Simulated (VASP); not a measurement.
Crystal: HBr.

```
Br H
1.0
     0.00000    2.82000    3.03150
     2.77750    0.00000    3.03150
     2.77750    2.82000    0.00000
Br H
1 1
Direct
  0.50000 0.50000 0.50000
  0.00000 0.00000 0.00000
```

| Item | Value |
| --- | --- |
| Program | VASP 6.6.1 |
| Task | single point |
| Functional | PBE |
| Potentials or basis | VASP PAW PBE potentials, release 64 (Br, H) |
| Cutoff | 520 eV |
| k mesh | 8 × 8 × 8 |
| Occupations | fermi-dirac, width 0.05 eV |
| Spin | no spin polarisation |

On this cell: pressure -7.1 GPa; largest force under 0.003 eV/Å; band gap on the k mesh none (metal or under the smearing width).

The same run follows on a disturbed copy (atoms moved at random, drawn with an rms of 0.05 Å):

```
Br H
1.0
     0.00000    2.82000    3.03150
     2.77750    0.00000    3.03150
     2.77750    2.82000    0.00000
Br H
1 1
Direct
  0.49332 0.48962 0.51641
  0.00635 0.99580 0.00252
```

Q: What changes?

A: The energy (extrapolated to zero smearing) moves by -2.0 meV/atom; pressure -7.1 GPa; largest force 0.139 eV/Å; band gap on the k mesh none (metal or under the smearing width).

Forces on the atoms (eV/Å):
```
Br   0.096  0.009 -0.100
H   -0.096 -0.009  0.100
```

Stress tensor (GPa, compression positive):
```
-9.28  0.00 -0.02
 0.00 -8.00  0.00
-0.02  0.00 -3.93
```

The energy falls, though the first cell shows no forces: that form is unstable against this distortion, unless noise or another electronic state is at work.

Of two timed runs behind this (PBE single point; inputs of 2 atoms), the shorter took 43 s of wall time and the longer 1.9 min, on one MPI rank of Intel Xeon Platinum 8488C (Sapphire Rapids). Launch command: `mpirun -np 1 vasp_std > vasp.out`. The hosts were shared with other jobs, which can slow a run.
